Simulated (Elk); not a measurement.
Wanted: the native input for an Elk 11.2.3 (patched build) run.

| Property | Result |
| --- | --- |
| Task | single point |
| Functional | PBEsol |
| Potentials or basis | APW+lo converged |
| rgkmax | 10 |
| k mesh | 7 × 7 × 7 |
| Occupations | fermi-dirac, width 0.05 eV |
| Spin | no spin polarisation |
| tasks | [0, 33, 43, 53] |
| Muffin-tin radii | In 2.4, Au 2.59 bohr |
| gmaxvr | 20 |
| lmaxapw | 10 |
| lmaxo | 8 |
| nrmtscf | 1.5 |
| nxlo | 2 |
| lorbcnd | yes |
| nempty | 8 |
| epspot | 1e-06 |
| epsengy | 1e-05 |
| maxscl | 120 |
| tforce | yes |
| tshift | no |

The system is In2Au.

```
CELL_PARAMETERS angstrom
0.00000 3.25100 3.25100
3.25100 0.00000 3.25100
3.25100 3.25100 0.00000
ATOMIC_POSITIONS crystal
Au 0.00000 0.00000 0.00000
In 0.75000 0.75000 0.75000
In 0.25000 0.25000 0.25000
```

These files were run (other wordings do the same):

elk.in

```
tasks
  0
  33
  43
  53

xctype
  22

rgkmax
  10.0

gmaxvr
  20.0

lmaxapw
  10

lmaxo
  8

nrmtscf
  1.5

nxlo
  2

lorbcnd
  .true.

nempty
  8

epspot
  1e-06

epsengy
  1e-05

maxscl
  120

stype
  3

swidth
  0.001837466

tforce
  .true.

plot3d
  0 0 0
  1 0 0
  0 1 0
  0 0 1
  23 23 23

tshift
  .false.

sppath
  './'

avec
  0.00000000000 6.14349963116 6.14349963116
  6.14349963116 0.00000000000 6.14349963116
  6.14349963116 6.14349963116 0.00000000000

atoms
  2
  'Au.in'
  1
  0.0000000000 0.0000000000 0.0000000000   0.000 0.000 0.000
  'In.in'
  2
  0.7500000000 0.7500000000 0.7500000000   0.000 0.000 0.000
  0.2500000000 0.2500000000 0.2500000000   0.000 0.000 0.000

ngridk
  7 7 7
```

Au.in

```
 'Au'                                       : spsymb
 'gold'                                     : spname
  -79.0000                                  : spzn
   359048.0562                              : spmass
  0.225018E-06    2.5900    44.0868    700    : rminsp, rmt, rmaxsp, nrmt
  22                                        : nstsp
   1   0   1   2.00000  T                   : nsp, lsp, ksp, occsp, spcore
   2   0   1   2.00000  T
   2   1   1   2.00000  T
   2   1   2   4.00000  T
   3   0   1   2.00000  T
   3   1   1   2.00000  T
   3   1   2   4.00000  T
   3   2   2   4.00000  T
   3   2   3   6.00000  T
   4   0   1   2.00000  T
   4   1   1   2.00000  T
   4   1   2   4.00000  T
   4   2   2   4.00000  T
   4   2   3   6.00000  T
   4   3   3   6.00000  F
   4   3   4   8.00000  F
   5   0   1   2.00000  T
   5   1   1   2.00000  F
   5   1   2   4.00000  F
   5   2   2   4.00000  F
   5   2   3   6.00000  F
   6   0   1   1.00000  F
   1                                        : apword
    0.1500   0  F                           : apwe0, apwdm, apwve
   0                                        : nlx
   7                                        : nlorb
   0   2                                    : lorbl, lorbord
    0.1500   0  F                           : lorbe0, lorbdm, lorbve
    0.1500   1  F
   1   2                                    : lorbl, lorbord
    0.1500   0  F                           : lorbe0, lorbdm, lorbve
    0.1500   1  F
   2   2                                    : lorbl, lorbord
    0.1500   0  F                           : lorbe0, lorbdm, lorbve
    0.1500   1  F
   3   2                                    : lorbl, lorbord
    0.1500   0  F                           : lorbe0, lorbdm, lorbve
    0.1500   1  F
   3   2                                    : lorbl, lorbord
    0.1500   0  F                           : lorbe0, lorbdm, lorbve
   -2.9275   0  T
   1   2                                    : lorbl, lorbord
    0.1500   0  F                           : lorbe0, lorbdm, lorbve
   -2.0422   0  T
   2   2                                    : lorbl, lorbord
    0.1500   0  F                           : lorbe0, lorbdm, lorbve
   -0.2406   0  T
```

In.in

```
 'In'                                       : spsymb
 'indium'                                   : spname
  -49.0000                                  : spzn
   209300.4102                              : spmass
  0.285714E-06    2.4000    54.7600    600    : rminsp, rmt, rmaxsp, nrmt
  16                                        : nstsp
   1   0   1   2.00000  T                   : nsp, lsp, ksp, occsp, spcore
   2   0   1   2.00000  T
   2   1   1   2.00000  T
   2   1   2   4.00000  T
   3   0   1   2.00000  T
   3   1   1   2.00000  T
   3   1   2   4.00000  T
   3   2   2   4.00000  T
   3   2   3   6.00000  T
   4   0   1   2.00000  T
   4   1   1   2.00000  F
   4   1   2   4.00000  F
   4   2   2   4.00000  F
   4   2   3   6.00000  F
   5   0   1   2.00000  F
   5   1   1   1.00000  F
   1                                        : apword
    0.1500   0  F                           : apwe0, apwdm, apwve
   0                                        : nlx
   5                                        : nlorb
   0   2                                    : lorbl, lorbord
    0.1500   0  F                           : lorbe0, lorbdm, lorbve
    0.1500   1  F
   1   2                                    : lorbl, lorbord
    0.1500   0  F                           : lorbe0, lorbdm, lorbve
    0.1500   1  F
   2   2                                    : lorbl, lorbord
    0.1500   0  F                           : lorbe0, lorbdm, lorbve
    0.1500   1  F
   1   2                                    : lorbl, lorbord
    0.1500   0  F                           : lorbe0, lorbdm, lorbve
   -2.7840   0  T
   2   2                                    : lorbl, lorbord
    0.1500   0  F                           : lorbe0, lorbdm, lorbve
   -0.6687   0  T
```

Potentials or basis: APW+lo converged.

Run with:

```sh
$ OMP_NUM_THREADS=4 elk
```

Results of the run:

The band gap on the k mesh is none (metal or under the smearing width) and the density of states at the Fermi level is 1.93 states/eV per cell.

Caveat: some core charge leaks from the spheres.

Wall time 66 s on 4 threads of Arm Neoverse V2, with other jobs on the host, peak memory 0.44 GiB.
